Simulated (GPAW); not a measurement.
# TiCo3 (Pm-3m) in GPAW: equation of state with r2SCAN

Aim: the equation of state of TiCo3 with r2SCAN.

Everything below comes from runs of GPAW 26.7.0. Logs are shortened: lines on timing, memory, paths and dates and some standing lists are left out, and cuts for length are marked. The log counts tension as positive stress, the text compression.

## (1) The structure

Symmetry: Pm-3m, No. 221, cubic system. Conventional cell: a = 3.571 Å, b = 3.571 Å, c = 3.571 Å, α = 90.00°, β = 90.00°, γ = 90.00°. Co (site symmetry 4/mmm) is surrounded by 8 Co at 2.53 Å and 4 Ti at 2.53 Å. Around Ti (site symmetry m-3m) lie 12 Co at 2.53 Å.

## (2) Equation of state, r2SCAN, collinear spin, ferromagnetic start

Contents of run.py:

```python
from ase import Atoms
from ase.eos import EquationOfState
from ase.io import Trajectory
from ase.units import GPa
from gpaw import GPAW, PW

atoms = Atoms(['Co', 'Co', 'Co', 'Ti'],
              cell=[[3.571, 0.0, 0.0],
                    [0.0, 3.571, 0.0],
                    [0.0, 0.0, 3.571]],
              scaled_positions=[[0.5, 0.5, 0.0],
                                [0.5, 0.0, 0.5],
                                [0.0, 0.5, 0.5],
                                [0.0, 0.0, 0.0]],
              pbc=True)
atoms.set_initial_magnetic_moments([2.0, 2.0, 2.0, 1.0])

traj = Trajectory('eos.traj', 'w')
volumes, energies = [], []
for x in [0.94, 0.96, 0.98, 1.0, 1.02, 1.04, 1.06]:
    a = atoms.copy()
    a.set_cell(atoms.cell * x**(1 / 3), scale_atoms=True)
    calc = GPAW(mode=PW(600),
                xc='MGGA_X_R2SCAN+MGGA_C_R2SCAN',
                kpts={'size': (6, 6, 6), 'gamma': True},
                occupations={'name': 'fermi-dirac', 'width': 0.05},
                nbands=39,
                convergence={'density': 1e-05, 'energy': 1e-05},
                maxiter=150,
                txt=f'eos-{x:.2f}.txt')
    a.calc = calc
    energies.append(a.get_potential_energy(force_consistent=True))
    volumes.append(a.get_volume())
    p = -a.get_stress()[:3].mean() / GPa
    calc.write(f'eos-{x:.2f}.gpw')
    traj.write(a)
    print(f'{x:.2f} {volumes[-1]:10.4f} A^3 {energies[-1]:14.6f} eV {p:9.3f} GPa', flush=True)

v0, e0, B = EquationOfState(volumes, energies, eos='birchmurnaghan').fit()
print(f'V0 = {v0:.4f} A^3, E0 = {e0:.6f} eV, B0 = {B / GPa:.2f} GPa')
```

Potentials or basis: GPAW PAW data sets (gpaw-data 1.2.1), pw.

Command:

```sh
$ OMP_NUM_THREADS=1 python run.py
```

The log of the run:

```text
__  _  _
 | _ |_)|_||  |
 |__||  | ||/\| - 26.7.0

Input parameters:
  mode=PW(ecut=600.0),
  convergence={'density': 1e-05, 'energy': 1e-05},
  kpts=MonkhorstPack(size=(6, 6, 6), gamma=True),
  maxiter=150,
  nbands=39,
  occupations=Occupations(name='fermi-dirac', width=0.05),
  xc=XC(name='MGGA_X_R2SCAN+MGGA_C_R2SCAN')

Diagonalizing LCAO Hamiltonian
Converting LCAO to pw mode
   .--------.
  /|        |
 * |        |
 |Co        |
 | .-Co-----.
 |/   Co   /
 Ti-------*

Atoms  # Å, Bohr magnetons
|   | symbol |        x |        y |        z |    initial magnetic moments |
|---|--------|----------|----------|----------|-----------------------------|
| 0 |     Co | 1.761369 | 1.761369 | 0.000000 | ( 0.0000,  0.0000,  2.0000) |
| 1 |     Co | 1.761369 | 0.000000 | 1.761369 | ( 0.0000,  0.0000,  2.0000) |
| 2 |     Co | 0.000000 | 1.761369 | 1.761369 | ( 0.0000,  0.0000,  2.0000) |
| 3 |     Ti | 0.000000 | 0.000000 | 0.000000 | ( 0.0000,  0.0000,  1.0000) |

Unit cell  # Å
| periodic |        x |        y |        z |  lengths |    angles |
|----------|----------|----------|----------|----------|-----------|
|      yes | 3.522737 | 0.000000 | 0.000000 | 3.522737 | 90.000000 |
|      yes | 0.000000 | 3.522737 | 0.000000 | 3.522737 | 90.000000 |
|      yes | 0.000000 | 0.000000 | 3.522737 | 3.522737 | 90.000000 |

Number of symmetries: 48
Symmetry operations  # r_c * U_cc + t_c -> r_c
|    | kind |            matrix            |
|----|------|------------------------------|
|  0 |  E   |  1, 0, 0,  0, 1, 0,  0, 0, 1 |
|  1 |  σ   |  1, 0, 0,  0, 1, 0,  0, 0,-1 |
|  2 |  σ   |  1, 0, 0,  0, 0, 1,  0, 1, 0 |
|  3 |  C4  |  1, 0, 0,  0, 0, 1,  0,-1, 0 |
|  4 |  C4  |  1, 0, 0,  0, 0,-1,  0, 1, 0 |
|  5 |  σ   |  1, 0, 0,  0, 0,-1,  0,-1, 0 |
|  6 |  σ   |  1, 0, 0,  0,-1, 0,  0, 0, 1 |
|  7 |  C2  |  1, 0, 0,  0,-1, 0,  0, 0,-1 |
|  8 |  σ   |  0, 1, 0,  1, 0, 0,  0, 0, 1 |
|  9 |  C2  |  0, 1, 0,  1, 0, 0,  0, 0,-1 |
| 10 |  C3  |  0, 1, 0,  0, 0, 1,  1, 0, 0 |
| 11 |  S6  |  0, 1, 0,  0, 0, 1, -1, 0, 0 |
| 12 |  S6  |  0, 1, 0,  0, 0,-1,  1, 0, 0 |
| 13 |  C3  |  0, 1, 0,  0, 0,-1, -1, 0, 0 |
| 14 |  C4  |  0, 1, 0, -1, 0, 0,  0, 0, 1 |
| 15 |  S4  |  0, 1, 0, -1, 0, 0,  0, 0,-1 |
| 16 |  C3  |  0, 0, 1,  1, 0, 0,  0, 1, 0 |
| 17 |  S6  |  0, 0, 1,  1, 0, 0,  0,-1, 0 |
| 18 |  σ   |  0, 0, 1,  0, 1, 0,  1, 0, 0 |
| 19 |  C4  |  0, 0, 1,  0, 1, 0, -1, 0, 0 |
| 20 |  C2  |  0, 0, 1,  0,-1, 0,  1, 0, 0 |
| 21 |  S4  |  0, 0, 1,  0,-1, 0, -1, 0, 0 |
| 22 |  S6  |  0, 0, 1, -1, 0, 0,  0, 1, 0 |
| 23 |  C3  |  0, 0, 1, -1, 0, 0,  0,-1, 0 |
| 24 |  S6  |  0, 0,-1,  1, 0, 0,  0, 1, 0 |
| 25 |  C3  |  0, 0,-1,  1, 0, 0,  0,-1, 0 |
| 26 |  C4  |  0, 0,-1,  0, 1, 0,  1, 0, 0 |
| 27 |  σ   |  0, 0,-1,  0, 1, 0, -1, 0, 0 |
| 28 |  S4  |  0, 0,-1,  0,-1, 0,  1, 0, 0 |
| 29 |  C2  |  0, 0,-1,  0,-1, 0, -1, 0, 0 |
| 30 |  C3  |  0, 0,-1, -1, 0, 0,  0, 1, 0 |
| 31 |  S6  |  0, 0,-1, -1, 0, 0,  0,-1, 0 |
| 32 |  C4  |  0,-1, 0,  1, 0, 0,  0, 0, 1 |
| 33 |  S4  |  0,-1, 0,  1, 0, 0,  0, 0,-1 |
| 34 |  S6  |  0,-1, 0,  0, 0, 1,  1, 0, 0 |
| 35 |  C3  |  0,-1, 0,  0, 0, 1, -1, 0, 0 |
| 36 |  C3  |  0,-1, 0,  0, 0,-1,  1, 0, 0 |
| 37 |  S6  |  0,-1, 0,  0, 0,-1, -1, 0, 0 |
| 38 |  σ   |  0,-1, 0, -1, 0, 0,  0, 0, 1 |
| 39 |  C2  |  0,-1, 0, -1, 0, 0,  0, 0,-1 |
| 40 |  σ   | -1, 0, 0,  0, 1, 0,  0, 0, 1 |
| 41 |  C2  | -1, 0, 0,  0, 1, 0,  0, 0,-1 |
| 42 |  C2  | -1, 0, 0,  0, 0, 1,  0, 1, 0 |
| 43 |  S4  | -1, 0, 0,  0, 0, 1,  0,-1, 0 |
| 44 |  S4  | -1, 0, 0,  0, 0,-1,  0, 1, 0 |
| 45 |  C2  | -1, 0, 0,  0, 0,-1,  0,-1, 0 |
| 46 |  C2  | -1, 0, 0,  0,-1, 0,  0, 0, 1 |
| 47 |  i   | -1, 0, 0,  0,-1, 0,  0, 0,-1 |

BZ-sampling:
  Number of BZ points: 216
  Number of IBZ points: 20

  Monkhorst-Pack size: [6, 6, 6]
  Monkhorst-Pack shift: [0.08333333333333333, 0.08333333333333333, 0.08333333333333333]

K-points  # in reciprocal-cell coordinates
|     |                                coordinates |     weight |
|-----|--------------------------------------------|------------|
|   0 | (  0.00000000,   0.00000000,   0.00000000) | 0.00462963 |
|   1 | (  0.16666667,   0.00000000,   0.00000000) | 0.02777778 |
|   2 | (  0.16666667,   0.16666667,   0.00000000) | 0.05555556 |
|   3 | (  0.16666667,   0.16666667,   0.16666667) | 0.03703704 |
|   4 | (  0.33333333,   0.00000000,   0.00000000) | 0.02777778 |
|   5 | (  0.33333333,   0.16666667,   0.00000000) | 0.11111111 |
|   6 | (  0.33333333,   0.16666667,   0.16666667) | 0.11111111 |
|   7 | (  0.33333333,   0.33333333,   0.00000000) | 0.05555556 |
|   8 | (  0.33333333,   0.33333333,   0.16666667) | 0.11111111 |
|   9 | (  0.33333333,   0.33333333,   0.33333333) | 0.03703704 |
| ... |                                            |            |
|  19 | (  0.50000000,   0.50000000,   0.50000000) | 0.00462963 |

Plane wave coefficients: 1492
Cutoff: 600.0 eV

Spin-components: 2 (collinear spins)
Bands:           39
Projectors:      24
Spin-degeneracy: 1
Datatype:        complex128

Parallelization:
  kpt:    1
  domain: 1
  band:   1

Density:
  Valence electrons: 39.0
  Components: 2
  Grid points: [20 20 20]
  Charge: 0.0  # |e|

Potential:
  Grid points: [20 20 20]

species:
  Co:
    name:    Cobalt
    Z:       27.0
    valence: 9
    core:    18
    charge:  0.0  # [|e|]
    compensation charges:
      type: gauss
      rc: 0.32  # [Å]
      lmax: 2
    cutoffs:
      filter: 1.87  # [Å]
      core: 2.55  # [Å]
    projectors
    | kind |    occ | energy [eV] | rcut [Å] |
    |------|--------|-------------|----------|
    |   4s |  2.000 |      -5.469 |    1.005 |
    |   4p |  0.000 |      -1.277 |    1.058 |
    |   3d |  7.000 |      -8.205 |    1.005 |
    |    s |        |      21.742 |    1.005 |
    |    p |        |      25.934 |    1.058 |
    |    d |        |      19.007 |    1.005 |

    Using partial waves for Co as LCAO basis

  Ti:
    name:    Titanium
    Z:       22.0
    valence: 12
    core:    10
    charge:  0.0  # [|e|]
    compensation charges:
      type: gauss
      rc: 0.38  # [Å]
      lmax: 2
    cutoffs:
      filter: 2.23  # [Å]
      core: 1.02  # [Å]
    projectors
    | kind |    occ | energy [eV] | rcut [Å] |
    |------|--------|-------------|----------|
    |   3s |  2.000 |     -62.623 |    1.270 |
    |   4s |  2.000 |      -4.466 |    1.270 |
    |   3p |  6.000 |     -38.862 |    1.058 |
    |   4p |  0.000 |      -1.466 |    1.058 |
    |   3d |  2.000 |      -4.258 |    1.058 |
    |    d |        |      22.953 |    1.058 |

    Using partial waves for Ti as LCAO basis

Reference energy: -136932.143999  # eV

eigensolver:
  PPCG
  Converge bands: occupied
  niter=2

density mixing:
  MSR1-Mixer
  Pratt-step length: 0.05
  Maximum mixing coefficient: 0.75
  Old densities: 10
  SVD Regularization: 0.005
  Good broyden scale: 1.0
  Trust region scale: 1.0
  Backstep threshold: 4.0
  History deletion threshold: 6.0
  Fourier metric: weight=20.0, sigma=0.015

occupation numbers:
  Fermi-Dirac:
    width: 0.0500  # eV

poisson solver:
  ecut: 4800.0  # eV

xc functional:
  name: MGGA_X_R2SCAN+MGGA_C_R2SCAN with 2 nearest neighbor stencil

convergence criteria:
- Maximum integral of absolute [dens]ity change: 1e-05 electrons / valence electron
- Maximum [total energy] change in last 3 cyles: 1e-05 eV / valence electron
- Maximum integral of absolute [eigenst]ate change: 4e-08 eV^2 / valence electron
maximum number of iterations: 150

SCF iterations
|iter     | |      energy | eigst |  dens |  magmom |
|---------|-|-------------|-------|-------|---------|
|iter:   1| |  -53.250712 | +0.39 |       |  +7.0143|
|iter:   2| |  -51.978760 | -1.07 | -0.83 |  +6.8150|
|iter:   3| |  -68.906018 | -0.42 | -0.84 |  +3.5419|
|iter:   4| |  -55.783192 | -0.62 | -0.47 |  +5.2517|
|iter:   5| |  -53.386639 | -1.65 | -0.72 |  +4.3981|
|iter:   6| |  -53.088848 | -2.05 | -1.06 |  +2.9123|
|iter:   7| |  -53.033273 | -3.06 | -1.57 |  +2.8801|
|iter:   8| |  -52.983051 | -2.52 | -1.69 |  +2.7806|
|iter:   9| |  -52.993481 | -3.72 | -2.16 |  +2.7733|
|iter:  10| |  -52.997669 | -4.09 | -2.38 |  +2.7633|
|iter:  11| |  -52.998229 | -4.94 | -2.69 |  +2.7544|
|iter:  12| |  -52.998411 | -5.11 | -3.02 |  +2.7430|
|iter:  13| |  -52.998437c| -6.14 | -3.64 |  +2.7410|
|iter:  14| |  -52.998436c| -6.93 | -4.05 |  +2.7402|
|iter:  15| |  -52.998436c| -7.76c| -4.42 |  +2.7407|
|iter:  16| |  -52.998436c| -8.14c| -5.16c|  +2.7408|

Converged in 16 steps
Energy contributions relative to reference atoms: (reference = -136932.143999)

Energy contributions:
  Kinetic:          58.167940
  Coulomb:         -48.612607
  Zero:             -0.340361
  External:          0.000000
  Xc:              -62.200418
  Entropy:          -0.025980
  Spinorbit:         0.000000
  ----------------------------
  Free energy:     -53.011426
  Extrapolated:    -52.998436

dipole moment: (-20.744553, -20.744553, -20.744553)  # |e|*Ang

Total magnetic moment: (0.000000, 0.000000, 2.740753)

Local magnetic moments
|        x |        y |         z |
|----------|----------|-----------|
| 0.000000 | 0.000000 |  1.254384 |  # Co   0
| 0.000000 | 0.000000 |  1.254384 |  # Co   1
| 0.000000 | 0.000000 |  1.254384 |  # Co   2
| 0.000000 | 0.000000 | -0.512003 |  # Ti   3

Fermi level: 11.620
Eigenvalues  # (at kpt = [0.000, 0.000, 0.000])
| band index |      eig [eV] | occ [0-1] |      eig [eV] | occ [0-1] |
|------------|---------------|-----------|---------------|-----------|
|          0 |       -47.018 |     1.000 |       -47.709 |     1.000 |
|        ... |               |           |               |           |
|          9 |         6.931 |     1.000 |         7.696 |     1.000 |
|         10 |         6.931 |     1.000 |         7.696 |     1.000 |
|         11 |         9.235 |     1.000 |        10.340 |     1.000 |
|         12 |         9.235 |     1.000 |        10.340 |     1.000 |
|         13 |         9.235 |     1.000 |        10.340 |     1.000 |
|         14 |        10.025 |     1.000 |        12.220 |     0.000 |
[... 8 lines left out ...]
|         23 |        14.772 |     0.000 |        14.544 |     0.000 |
|         24 |        14.772 |     0.000 |        14.544 |     0.000 |
|        ... |               |           |               |           |
|         38 |        40.023 |     0.000 |        40.025 |     0.000 |

No gap
No difference between direct/indirect transitions

Stress tensor  # eV/Ang^3
|         x |         y |         z |
|-----------|-----------|-----------|
| -0.079679 |  0.000000 |  0.000000 |
|  0.000000 | -0.079679 |  0.000000 |
|  0.000000 |  0.000000 | -0.079679 |

# Writing to eos-0.96.gpw (mode='')
```

Wall time 20 min (1 thread of Arm Neoverse V2, shared host); peak memory 1.1 GiB.

What came out:

```
Equilibrium volume : 11.61 Å³/atom (rough: see the caveat)
Bulk modulus       : 204 GPa (rough)
```

Energy against volume, from the lowest point:
```
volume (Å³/atom)  energy (meV/atom)
          10.701              52.51
          10.929              28.25
          11.157              11.99
          11.384               2.83
          11.612               0.00
          11.840               3.00
          12.067              10.86
```

Caveat: the PAW data sets were made with another functional, which shifts forces and pressure a little.
